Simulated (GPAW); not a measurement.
The system is Al.

```xyz
1
Lattice="-1.5912 1.5912 1.5912 1.5912 -1.5912 1.5912 1.5912 1.5912 -1.5912" Properties=species:S:1:pos:R:3 pbc="T T T"
Al    0.0000    0.0000    0.0000
```

This isn't the form of Al at room conditions, which is fcc.

- Program: GPAW 26.7.0
- Task: relaxation of cell and atoms
- Functional: PBE
- Potentials or basis: GPAW PAW data sets (gpaw-data 1.2.1)
- Cutoff: 600 eV
- Basis: pw
- k mesh: 12 × 12 × 12
- Occupations: fermi-dirac, width 0.05 eV
- Spin: no spin polarisation

At the start: pressure 4.0 GPa; volume 16.12 Å³/atom.

Question: How do energy, volume and symmetry change on relaxing?

Answer: Over 3 steps the energy falls by 10.3 meV/atom and the volume is 16.94 Å³/atom (+5.1 %); space group Im-3m (No. 229, to 0.05 Å).

The path:
```csv
step,energy change (eV),largest force (eV/Å),pressure (GPa),volume (Å³)
1,0.0000,0.0000,3.99,16.12
2,-0.0058,0.0000,2.57,16.40
3,-0.0103,0.0000,0.11,16.94
```

Final structure:
```
Al
1.0
    -1.61790    1.61790    1.61790
     1.61790   -1.61790    1.61790
     1.61790    1.61790   -1.61790
Al
1
Direct
  0.00000 0.00000 0.00000
```

Caveat: the real-space grid changes only in steps as the cell moves.

Run time: the PBE cell relaxation behind this took 19 s of wall time on one thread of Arm Neoverse V1. The host was shared with other jobs.
